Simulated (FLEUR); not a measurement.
Here is a FLEUR MaX-R8.1 (later development tree) calculation.

inp.xml

```xml
<?xml version="1.0" encoding="UTF-8" standalone="no"?>
<fleurInput fleurInputVersion="0.39">
   <comment>
      CdO2                                                                                                
   </comment>
   <calculationSetup>
      <cutoffs Kmax="4.65" Gmax="14.4" GmaxXC="14.4" numbands="0"/>
      <scfLoop itmax="80" minDistance="0.0001" maxIterBroyd="30" imix="Anderson" alpha="0.05" precondParam="0.0" spinf="2.0" sdNocoIR="T"/>
      <coreElectrons ctail="F" frcor="F" kcrel="0" coretail_lmax="0"/>
      <xcFunctional name="LibXC" relativisticCorrections="F">
         <LibXCName exchange="mgga_x_r2scan" correlation="mgga_c_r2scan"/>
         <AuxGGA exchange="117" correlation="130"/>
      </xcFunctional>
      <magnetism jspins="1"/>
      <soc l_soc="F" theta="0.0" phi="0.0" spav="F"/>
      <expertModes spex="0" secvar="F"/>
      <geometryOptimization l_f="F" forcealpha="1.0" forcemix="BFGS" epsdisp="0.00001" epsforce="0.00001"/>
      <ldaU l_linMix="F" mixParam="0.05" spinf="1.0"/>
   </calculationSetup>
   <cell>
      <bzIntegration valenceElectrons="32.0" mode="hist" fermiSmearingEnergy="0.00183747">
         <kPointListSelection listName="default-1"/>
         <!-- k-points included here -->
         <xi:include xmlns:xi="http://www.w3.org/2001/XInclude" href="kpts.xml"> </xi:include>
      </bzIntegration>
      <!-- symmetry operations included here -->
      <xi:include xmlns:xi="http://www.w3.org/2001/XInclude" href="sym.xml"> </xi:include>
      <bulkLattice scale="1.0">
         <bravaisMatrix>
            <row-1>    6.5691218452523259     0.0000000000000000     0.0000000000000000</row-1>
            <row-2>   -3.2845609226261629     5.6890263984001779     0.0000000000000000</row-2>
            <row-3>    0.0000000000000000     0.0000000000000000     7.8387275840262687</row-3>
         </bravaisMatrix>
      </bulkLattice>
   </cell>
   <atomSpecies>
      <species name="Cadmium (Cd)" element="Cd" atomicNumber="48">
         <mtSphere radius="2.38" gridPoints="787" logIncrement="0.016"/>
         <atomicCutoffs lmax="10" lnonsphr="10"/>
         <electronConfig flipSpins="F">
            <coreConfig>(1s1/2) (2s1/2) (2p1/2) (2p3/2) (3s1/2) (3p1/2) (3p3/2) (3d3/2) (3d5/2)</coreConfig>
            <valenceConfig>(4s1/2) (4p1/2) (4p3/2) (5s1/2) (4d3/2) (4d5/2)</valenceConfig>
         </electronConfig>
         <energyParameters s="5" p="5" d="4" f="4"/>
         <lo type="SCLO" l="0" n="4" eDeriv="0"/>
         <lo type="SCLO" l="1" n="4" eDeriv="0"/>
         <lo type="SCLO" l="1" n="4" eDeriv="1"/>
         <lo type="SCLO" l="2" n="4" eDeriv="2"/>
         <lo type="SCLO" l="3" n="4" eDeriv="2"/>
      </species>
      <species name="Oxygen (O)" element="O" atomicNumber="8">
         <mtSphere radius="1.55" gridPoints="513" logIncrement="0.021"/>
         <atomicCutoffs lmax="8" lnonsphr="8"/>
         <electronConfig flipSpins="F">
            <coreConfig>(1s1/2)</coreConfig>
            <valenceConfig>(2s1/2) (2p1/2) (2p3/2)</valenceConfig>
            <stateOccupation state="(2p1/2)" spinUp="0.666667" spinDown="0.666667"/>
            <stateOccupation state="(2p3/2)" spinUp="1.333333" spinDown="1.333333"/>
         </electronConfig>
         <energyParameters s="2" p="2" d="3" f="4"/>
         <lo type="SCLO" l="0" n="2" eDeriv="2"/>
         <lo type="SCLO" l="1" n="2" eDeriv="2"/>
         <lo type="SCLO" l="2" n="3" eDeriv="2"/>
      </species>
   </atomSpecies>
   <atomGroups>
      <atomGroup species="Cadmium (Cd)">
         <relPos label="                   1">.0000000000 .0000000000 .0000000000</relPos>
         <force calculate="T" relaxXYZ="TTT"/>
      </atomGroup>
      <atomGroup species="Oxygen (O)">
         <relPos label="                   2">1.000/3.000 -1.000/3.000 .2442190000</relPos>
         <relPos label="                   3">-1.000/3.000 1.000/3.000 -.2442190000</relPos>
         <force calculate="T" relaxXYZ="TTT"/>
      </atomGroup>
   </atomGroups>
   <output dos="F" band="F" slice="F">
      <checks vchk="F" cdinf="F"/>
      <bandDOS minEnergy="-.5*Htr" maxEnergy="0.5*Htr" sigma="0.015" storeEVData="T"/>
      <vacuumDOS vacdos="F" integ="F" star="F" nstars="0" locx1="0.0" locy1="0.0" locx2="0.0" locy2="0.0" nstm="0" tworkf="0.0"/>
      <unfoldingBand unfoldBand="F" supercellX="1" supercellY="1" supercellZ="1"/>
      <plotting iplot="0" polar="F">
         <plot TwoD="T" vec1="  1.0  0.0  0.0" vec2="  0.0  1.0  0.0" vec3="  0.0  0.0  1.0" zero="  0.0  0.0  0.0" file="plot"/>
      </plotting>
      <chargeDensitySlicing numkpt="0" minEigenval="0.0" maxEigenval="0.0" nnne="0" pallst="F"/>
      <specialOutput eonly="F"/>
      <moessbauerParams electricFieldGradient="T" isomerShift="T" coreHyperfine="T" valenceHyperfine="T"/>
      <magneticCircularDichroism mcd="F" energyLo="-10.0" energyUp="0.0"/>
   </output>
  <!-- We include the file relax.xml here to enable relaxations (see documentation) -->
  <xi:include xmlns:xi="http://www.w3.org/2001/XInclude" href="relax.xml"> <xi:fallback/> </xi:include>
</fleurInput>
```

File crystal.txt:

```
CdO2
&input cartesian=F /
3.4762295762  0.0000000000  0.0000000000
-1.7381147881  3.0105031223  0.0000000000
0.0000000000  0.0000000000  4.1480760000
1.8897261246
1.0 1.0 1.0

3
48 0.0000000000  0.0000000000  0.0000000000
8 0.3333333333  0.6666666667  0.2442190000
8 0.6666666667  0.3333333333  0.7557810000

&kpt div1=9 div2=9 div3=7 gamma=T /
```

File inp.xml (bands):

```
<?xml version="1.0" encoding="UTF-8" standalone="no"?>
<fleurInput fleurInputVersion="0.39">
   <comment>
      CdO2                                                                                                
   </comment>
   <calculationSetup>
      <cutoffs Kmax="4.65" Gmax="14.4" GmaxXC="14.4" numbands="0"/>
      <scfLoop itmax="80" minDistance="0.0001" maxIterBroyd="30" imix="Anderson" alpha="0.05" precondParam="0.0" spinf="2.0" sdNocoIR="T"/>
      <coreElectrons ctail="F" frcor="F" kcrel="0" coretail_lmax="0"/>
      <xcFunctional name="LibXC" relativisticCorrections="F">
         <LibXCName exchange="mgga_x_r2scan" correlation="mgga_c_r2scan"/>
         <AuxGGA exchange="117" correlation="130"/>
      </xcFunctional>
      <magnetism jspins="1"/>
      <soc l_soc="F" theta="0.0" phi="0.0" spav="F"/>
      <expertModes spex="0" secvar="F"/>
      <geometryOptimization l_f="F" forcealpha="1.0" forcemix="BFGS" epsdisp="0.00001" epsforce="0.00001"/>
      <ldaU l_linMix="F" mixParam="0.05" spinf="1.0"/>
   </calculationSetup>
   <cell>
      <bzIntegration valenceElectrons="32.0" mode="hist" fermiSmearingEnergy="0.00183747">
         <kPointListSelection listName="path-1"/>
         <!-- k-points included here -->
         <xi:include xmlns:xi="http://www.w3.org/2001/XInclude" href="kpts.xml"> </xi:include>
      </bzIntegration>
      <!-- symmetry operations included here -->
      <xi:include xmlns:xi="http://www.w3.org/2001/XInclude" href="sym.xml"> </xi:include>
      <bulkLattice scale="1.0">
         <bravaisMatrix>
            <row-1>    6.5691218452523259     0.0000000000000000     0.0000000000000000</row-1>
            <row-2>   -3.2845609226261629     5.6890263984001779     0.0000000000000000</row-2>
            <row-3>    0.0000000000000000     0.0000000000000000     7.8387275840262687</row-3>
         </bravaisMatrix>
      </bulkLattice>
   </cell>
   <atomSpecies>
      <species name="Cadmium (Cd)" element="Cd" atomicNumber="48">
         <mtSphere radius="2.38" gridPoints="787" logIncrement="0.016"/>
         <atomicCutoffs lmax="10" lnonsphr="10"/>
         <electronConfig flipSpins="F">
            <coreConfig>(1s1/2) (2s1/2) (2p1/2) (2p3/2) (3s1/2) (3p1/2) (3p3/2) (3d3/2) (3d5/2)</coreConfig>
            <valenceConfig>(4s1/2) (4p1/2) (4p3/2) (5s1/2) (4d3/2) (4d5/2)</valenceConfig>
         </electronConfig>
         <energyParameters s="5" p="5" d="4" f="4"/>
         <lo type="SCLO" l="0" n="4" eDeriv="0"/>
         <lo type="SCLO" l="1" n="4" eDeriv="0"/>
         <lo type="SCLO" l="1" n="4" eDeriv="1"/>
         <lo type="SCLO" l="2" n="4" eDeriv="2"/>
         <lo type="SCLO" l="3" n="4" eDeriv="2"/>
      </species>
      <species name="Oxygen (O)" element="O" atomicNumber="8">
         <mtSphere radius="1.55" gridPoints="513" logIncrement="0.021"/>
         <atomicCutoffs lmax="8" lnonsphr="8"/>
         <electronConfig flipSpins="F">
            <coreConfig>(1s1/2)</coreConfig>
            <valenceConfig>(2s1/2) (2p1/2) (2p3/2)</valenceConfig>
            <stateOccupation state="(2p1/2)" spinUp="0.666667" spinDown="0.666667"/>
            <stateOccupation state="(2p3/2)" spinUp="1.333333" spinDown="1.333333"/>
         </electronConfig>
         <energyParameters s="2" p="2" d="3" f="4"/>
         <lo type="SCLO" l="0" n="2" eDeriv="2"/>
         <lo type="SCLO" l="1" n="2" eDeriv="2"/>
         <lo type="SCLO" l="2" n="3" eDeriv="2"/>
      </species>
   </atomSpecies>
   <atomGroups>
      <atomGroup species="Cadmium (Cd)">
         <relPos label="                   1">.0000000000 .0000000000 .0000000000</relPos>
         <force calculate="T" relaxXYZ="TTT"/>
      </atomGroup>
      <atomGroup species="Oxygen (O)">
         <relPos label="                   2">1.000/3.000 -1.000/3.000 .2442190000</relPos>
         <relPos label="                   3">-1.000/3.000 1.000/3.000 -.2442190000</relPos>
         <force calculate="T" relaxXYZ="TTT"/>
      </atomGroup>
   </atomGroups>
   <output dos="F" band="T" slice="F">
      <checks vchk="F" cdinf="F"/>
      <bandDOS minEnergy="-.5*Htr" maxEnergy="0.5*Htr" sigma="0.015" storeEVData="T"/>
      <vacuumDOS vacdos="F" integ="F" star="F" nstars="0" locx1="0.0" locy1="0.0" locx2="0.0" locy2="0.0" nstm="0" tworkf="0.0"/>
      <unfoldingBand unfoldBand="F" supercellX="1" supercellY="1" supercellZ="1"/>
      <plotting iplot="0" polar="F">
         <plot TwoD="T" vec1="  1.0  0.0  0.0" vec2="  0.0  1.0  0.0" vec3="  0.0  0.0  1.0" zero="  0.0  0.0  0.0" file="plot"/>
      </plotting>
      <chargeDensitySlicing numkpt="0" minEigenval="0.0" maxEigenval="0.0" nnne="0" pallst="F"/>
      <specialOutput eonly="F"/>
      <moessbauerParams electricFieldGradient="T" isomerShift="T" coreHyperfine="T" valenceHyperfine="T"/>
      <magneticCircularDichroism mcd="F" energyLo="-10.0" energyUp="0.0"/>
   </output>
  <!-- We include the file relax.xml here to enable relaxations (see documentation) -->
  <xi:include xmlns:xi="http://www.w3.org/2001/XInclude" href="relax.xml"> <xi:fallback/> </xi:include>
</fleurInput>
```

Potentials or basis: all-electron, FLAPW.

Launch:

```sh
$ inpgen -f crystal.txt -profile fastHighL
$ # inp.xml edited to the form shown
$ fleur_MPI
$ fleur_MPI   # second run, on inp.xml (bands)
```

(1) Predict the band gap along the path.

Answers

(1) none (metal or under the smearing width).

Caveat: the meta-GGA is that of a development version, with a GGA for the radial functions and cores and without core tails.

Run time: the r2SCAN band structure behind this (3 atoms in its input) took 2.6 min of wall time on one thread of Arm Neoverse V2. The command was `inpgen -f crystal.txt -profile fastHighL; fleur_MPI; fleur_MPI (bands)`. The host was shared with other jobs, which can slow a run.
